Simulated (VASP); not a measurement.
A run of VASP 6.6.1 is set up as follows.

INCAR

```
SYSTEM = YZn
PREC = Accurate
ENCUT = 520
EDIFF = 1E-7
ISMEAR = -1
SIGMA = 0.02
LREAL = .False.
LASPH = .True.
NELM = 100
ALGO = Normal
ISIF = 2
LWAVE = .False.
LCHARG = .False.
GGA = PS
NBANDS = 18
```

Contents of KPOINTS:

```
Automatic mesh
0
Gamma
  7 7 7
  0 0 0
```

Contents of POSCAR:

```
YZn
1.0
    0.0000000000      2.9629870000      2.9629870000
    2.9629870000      0.0000000000      2.9629870000
    2.9629870000      2.9629870000      0.0000000000
Y Zn
1 1
Direct
    0.0000000000      0.0100000000      0.0000000000
    0.5000000000      0.5000000000      0.5000000000
```

Potentials or basis: VASP PAW PBE potentials, release 64 (Y_sv, Zn).

Run with:

```bash
$ cat potpaw_PBE.64/Y_sv/POTCAR potpaw_PBE.64/Zn/POTCAR > POTCAR
$ mpirun -np 1 vasp_std > vasp.out
```

Task: What does it give for the pressure?

Result: -2.5 GPa.

Task: Estimate the band gap on the k mesh.

Result: None (metal or under the smearing width).

Task: What does it give for the largest force?

Result: 0.119 eV/Å.

Forces on the atoms (eV/Å):
```
Y   -0.084  0.000 -0.084
Zn   0.084  0.000  0.084
```

Caveat: the PAW data sets were made with another functional, which shifts forces and pressure a little.

The PBEsol single point behind this (2 atoms in its input) took 85 s of wall time on one MPI rank of AMD EPYC 7R43 (Zen 3). The host was shared, so the time is rough.
